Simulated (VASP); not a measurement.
A run of VASP 6.6.1 is set up as follows.

The input INCAR:

```
ALGO = Normal
EDIFF = 1E-6
EDIFFG = -0.005
ENCUT = 600
GGA = PS
IBRION = 2
ISIF = 3
ISMEAR = 0
ISPIN = 2
KPAR = 4
LASPH = T
LCHARG = F
LDAU = T
LDAUJ = 0 0
LDAUL = 2 -1
LDAUPRINT = 1
LDAUTYPE = 2
LDAUU = 1.6 0
LMAXMIX = 4
LORBIT = 11
LREAL = F
LWAVE = F
MAGMOM = 2 2 -2 -2 0 0 0 0 0 0
NELM = 150
NSW = 80
PREC = Accurate
SIGMA = 0.02
```

File KPOINTS:

```
k-points
0
Gamma
  6 6 6
```

POSCAR

```
V2O3
1.0
    2.4760000000      1.4295192665      4.6673333333
   -2.4760000000      1.4295192665      4.6673333333
    0.0000000000     -2.8590385330      4.6673333333
V O
4 6
Direct
    0.3463000000      0.3463000000      0.3463000000
    0.1537000000      0.1537000000      0.1537000000
    0.6537000000      0.6537000000      0.6537000000
    0.8463000000      0.8463000000      0.8463000000
    0.5650000000      0.9350000000      0.2500000000
    0.2500000000      0.5650000000      0.9350000000
    0.9350000000      0.2500000000      0.5650000000
    0.4350000000      0.0650000000      0.7500000000
    0.7500000000      0.4350000000      0.0650000000
    0.0650000000      0.7500000000      0.4350000000
```

Potentials or basis: VASP PAW PBE potentials, release 64 (V_sv, O).

Command:

```bash
$ cat potpaw_PBE.64/V_sv/POTCAR potpaw_PBE.64/O/POTCAR > POTCAR
$ mpirun -np 4 vasp_std > vasp.out
```

Predict the site moments.

V +1.69, -1.69; O +0.01, -0.01 μB.

Estimate the band gap on the k mesh.

zero (filled and empty bands overlap).

Step by step:
| step | energy change (eV) | largest force (eV/Å) | pressure (GPa) | volume (Å³) |
| --- | --- | --- | --- | --- |
| 1 | 0.0000 | 0.2055 | -0.02 | 99.12 |
| 2 | -0.0196 | 0.1164 | 0.63 | 99.10 |
| 3 | -0.0215 | 0.0786 | 0.89 | 99.09 |
| 4 | -0.0236 | 0.0160 | -0.73 | 99.94 |
| 5 | -0.0241 | 0.0325 | -0.30 | 99.67 |
| 6 | -0.0251 | 0.0352 | 0.01 | 99.58 |
| 7 | -0.0251 | 0.0413 | 0.07 | 99.56 |
| 8 | -0.0255 | 0.0227 | 0.02 | 99.60 |
| 9 | -0.0257 | 0.0095 | -0.01 | 99.63 |
| 10 | -0.0257 | 0.0064 | -0.01 | 99.64 |
| 11 | -0.0257 | 0.0080 | -0.01 | 99.63 |
| 12 | -0.0257 | 0.0029 | 0.03 | 99.63 |

Caveat: the PAW data sets were made with another functional, which shifts forces and pressure a little. The state reached can hang on the start; a lower one may exist.

Timing: the PBEsol+U cell relaxation behind this (10 atoms in its input) needed 9.2 min (wall time) on 4 MPI ranks of Intel Xeon 6975P-C (Granite Rapids). The host was shared with other jobs.
